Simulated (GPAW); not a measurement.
## Zn in GPAW: the effect of target pressure

Crystal: Zn.

```xyz
2
Lattice="2.6700 0.0000 0.0000 -1.3350 2.3123 0.0000 0.0000 0.0000 4.9660" Properties=species:S:1:pos:R:3 pbc="T T T"
Zn    1.3350    0.7708    3.7245
Zn    0.0000    1.5415    1.2415
```

Alike in all runs:

- Program: GPAW 26.7.0
- Task: relaxation of cell and atoms
- Functional: PBEsol
- Potentials or basis: PAW data sets generated in the run's folder for this functional
- Cutoff: 600 eV
- Basis: pw
- k mesh: 8 × 8 × 4
- Occupations: fermi-dirac, width 0.05 eV
- Spin: no spin polarisation

Each run relaxes the cell or the atoms first.

```csv
target pressure,target pressure,relaxed volume (Å³/atom)
0 GPa,-,?
2 GPa,2 GPa,13.67
5 GPa,5 GPa,13.31
10 GPa,10 GPa,12.83
20 GPa,20 GPa,12.07
30 GPa,30 GPa,11.48
```

Problem. What does the run with target pressure 0 GPa give?

Solution. Relaxed volume 13.92 Å³/atom.

Worked out: In Murnaghan's law V^(-B') rises as a straight line in P. The other rows fit best with B' = 3.9, V0 = 13.92 Å³/atom and B0 = 105 GPa, which gives 13.92 Å³/atom at 0 GPa, against the run's 13.92.

Caveats: the real-space grid changes only in steps as the cell moves; the volume moved by over 15 % at a fixed basis, so the end points are rough (some runs).

Cost: 6 timed runs behind this (PBEsol cell relaxation; inputs of 2 atoms) took 2.3 to 3.5 min of wall time each (median 2.8 min), on one thread of Intel Xeon at 2.5 GHz (Skylake/Cascade Lake). The hosts were shared with other jobs.
